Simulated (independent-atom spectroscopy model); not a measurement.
**K₃AuO: electron backscattering and penetration**

Material: K₃AuO, density 3.814 g/cm³ (from a cell in the Crystallography Open Database). Monte Carlo simulation with 6000 electron tracks, free-atom Dirac elastic cross sections and the Joy-Luo stopping power; no straggling, secondaries or channelling.

Beam tilt 60° from the normal.

| beam (keV) | backscatter coefficient | mean exit energy / beam energy | depth holding 99 % of tracks (nm) | median deposition depth (nm) | radius holding 90 % of exits (nm) |
| --- | --- | --- | --- | --- | --- |
| 2 | 0.51 | 0.73 | 67 | 15 | 42 |
| 3 | 0.51 | 0.74 | 120 | 28 | 74 |
| 15 | 0.55 | 0.80 | 1400 | 360 | 830 |

Run: 0.58 s of CPU time on 1 thread of Intel(R) Xeon(R) Processor @ 2.60GHz (shared host), peak memory 0.87 GiB.
